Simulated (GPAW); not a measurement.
Crystal: Sn.

```
Sn
1.0
     0.00000    3.23334    3.23334
     3.23334    0.00000    3.23334
     3.23334    3.23334    0.00000
Sn
2
Direct
  0.75000 0.75000 0.75000
  0.50000 0.50000 0.50000
```

This isn't the form of Sn at room conditions, which is tetragonal (white tin).

* Program: GPAW 26.7.0
* Task: relaxation of cell and atoms
* Functional: revPBE
* Potentials or basis: the program's PAW data sets (release 1.2.1) made for this functional
* Cutoff: 600 eV
* Basis: pw
* k mesh: 7 × 7 × 7
* Occupations: fermi-dirac, width 0.05 eV
* Spin: no spin polarisation

At the start: pressure 4.6 GPa; volume 33.80 Å³/atom.

Q: How do energy, volume and symmetry change on relaxing?

A: Over 5 steps the energy falls by 48.2 meV/atom and the volume is 37.57 Å³/atom (+11.1 %); space group Fd-3m (No. 227, to 0.05 Å).

The path:
```tsv
step	energy change (eV)	largest force (eV/Å)	pressure (GPa)	volume (Å³)
1	0.0000	0.0000	4.56	67.61
2	-0.0353	0.0000	3.48	69.01
3	-0.0954	0.0000	0.40	74.26
4	-0.0964	0.0000	0.05	75.03
5	-0.0964	0.0000	0.00	75.14
```

Final structure:
```cif
data_structure
_symmetry_space_group_name_H-M 'P 1'
_symmetry_Int_Tables_number 1
_cell_length_a 4.7365
_cell_length_b 4.7365
_cell_length_c 4.7365
_cell_angle_alpha 60.000
_cell_angle_beta 60.000
_cell_angle_gamma 60.000
_cell_volume 75.14
loop_
_atom_site_label
_atom_site_type_symbol
_atom_site_fract_x
_atom_site_fract_y
_atom_site_fract_z
_atom_site_occupancy
Sn1 Sn 0.75000 0.75000 0.75000 1
Sn2 Sn 0.50000 0.50000 0.50000 1
```

Caveat: the real-space grid changes only in steps as the cell moves; the volume moved by +11 % from the deposited cell, more than functionals usually miss.

Cost: the revPBE cell relaxation behind this (2 atoms in its input) took 78 s (wall time) on one thread of Arm Neoverse V2. The host was shared with other jobs, which can slow a run.
